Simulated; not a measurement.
YN, 2 atoms in the cell. It takes space group Fm-3m (No. 225, cubic). The conventional cell has a = 4.877 Å, b = 4.877 Å, c = 4.877 Å, α = 90.00°, β = 90.00°, γ = 90.00°. Y (site symmetry m-3m) has 6 N at 2.44 Å as nearest neighbours. N (site symmetry m-3m) has 6 Y at 2.44 Å as nearest neighbours. 

* Program: an electronic-structure code
* Task: relaxation of cell and atoms
* Functional: PBEsol
* Dispersion: D4
* Potentials or basis: built-in PAW
* Cutoff: 420 eV (not typed: the program's choice for these potentials)
* k mesh: 9 × 9 × 9
* Occupations: fermi-dirac, width 0.05 eV
* Spin: no spin polarisation

Potentials or basis: built-in PAW.

Launch:

```bash
$ dft run input.yaml --threads 2 --pin off --max-ram 5632MiB --backend cpu --events-out ev --progress --plain --runs-dir out
```

Hardware: 2 threads of Arm Neoverse V2 (shared host).

Question: Estimate the wall time of this run.

Answer: Wall time 3.7 s on 2 threads of Arm Neoverse V2 (shared host), peak memory 0.28 GiB. Counts: scf iterations 44, plane waves 537, k points 35, bands 12, ion steps 7.
